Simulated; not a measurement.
Here is a calculation.

File input.yaml:

```yaml
crystal:
  lattice:
    - [2.81470904, 0.0, 0.0]
    - [0.0, 2.81470904, 0.0]
    - [0.0, 0.0, 3.86576424]
  atoms:
    - { symbol: Pd, position: [0.5, 0.5, 0.5] }
    - { symbol: Ti, position: [0.0, 0.0, 0.0] }
hamiltonian:
  xc: blyp
  pseudopotentials: { kind: paw }
kpoints:
  mp_grid: { grid: [9, 9, 7] }
scf:
  occupations: { method: fermi_dirac, width: 0.05 }
output:
  forces: true
  stress: true
  eigenvalues: true
relax:
  f_tol: 0.01
  max_steps: 40
  cell: { stress_tol: 0.05 }
```

Potentials or basis: built-in PAW.

Run with:

```sh
$ dft run input.yaml --threads 2 --pin off --max-ram 5632MiB --backend cpu --events-out ev --progress --plain --runs-dir out
```

**Question.** What does it give for the relaxed cell?

**Answer.** a = 2.893 Å, b = 2.893 Å, c = 3.895 Å, α = 90.00°, β = 90.00°, γ = 90.00°.

**Question.** What does it give for the relaxed volume?

**Answer.** 16.31 Å³/atom.

Final structure:
```
CELL_PARAMETERS angstrom
2.89348 0.00000 0.00000
0.00000 2.89348 0.00000
0.00000 0.00000 3.89528
ATOMIC_POSITIONS crystal
Pd 0.50000 0.50000 0.50000
Ti 0.00000 0.00000 0.00000
```

Caveat: the PAW data sets come from PBE, with cores solved anew for the run's functional, which leaves a small shift of forces and pressure.

Time and hardware: the BLYP cell relaxation behind this (2 atoms in its input) needed 7.1 s (wall time) on 2 threads of Arm Neoverse V1, with a peak memory of 0.34 GiB. The host was shared, so the time is rough. The program was a development build.
